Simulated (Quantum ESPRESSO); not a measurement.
TiSe:

```
Se Ti
1.0
     4.17836    0.00000    0.00000
     0.00000    4.17836    0.00000
     0.00000    0.00000    5.98442
Se Ti
2 2
Direct
  0.00000 0.50000 0.76056
  0.50000 0.00000 0.23944
  0.00000 0.00000 0.00000
  0.50000 0.50000 0.00000
```

The cell comes from a database or a generator and needn't be the stable form of this composition.

- Program: Quantum ESPRESSO 7.5
- Task: single point
- Functional: PBE
- Potentials or basis: SSSP 1.3 efficiency PBE
- Cutoff: 748 eV
- Density cutoff: 5987 eV
- k mesh: 7 × 7 × 5
- Occupations: fermi-dirac, width 0.05 eV
- Spin: no spin polarisation

On this cell: pressure -0.1 GPa; largest force under 0.003 eV/Å; band gap on the k mesh none (metal or under the smearing width).

The same run follows on a disturbed copy (atoms moved at random, drawn with an rms of 0.05 Å):

```
CELL_PARAMETERS angstrom
4.17836 0.00000 0.00000
0.00000 4.17836 0.00000
0.00000 0.00000 5.98442
ATOMIC_POSITIONS crystal
Se 0.00299 0.50395 0.76098
Se 0.49274 0.99525 0.23695
Ti 0.99838 0.99981 0.00386
Ti 0.50082 0.50299 0.00570
```

Task: What changes?

Result: The energy (extrapolated to zero smearing) moves by +5.1 meV/atom; pressure 0.2 GPa; largest force 0.537 eV/Å; band gap on the k mesh none (metal or under the smearing width).

Forces on the atoms (eV/Å):
```
Se  -0.081 -0.130  0.202
Se   0.219  0.292  0.394
Ti  -0.151  0.153 -0.258
Ti   0.013 -0.316 -0.338
```

Stress tensor (GPa, compression positive):
```
-0.04 -0.02  0.63
-0.02  0.34  0.90
 0.63  0.90  0.40
```

Caveats: this functional lacks dispersion, which binds the layers, so the pressure and a relaxed spacing across them are unreliable (some runs).

Time and hardware: of two timed runs behind this (PBE single point; inputs of 4 atoms), the shorter needed 65 s of wall time and the longer 3.6 min, on one thread of Intel Xeon 6975P-C (Granite Rapids). Launch command: `OMP_NUM_THREADS=1 pw.x -in pw.in > pw.out`. The hosts were shared, so the times are rough.
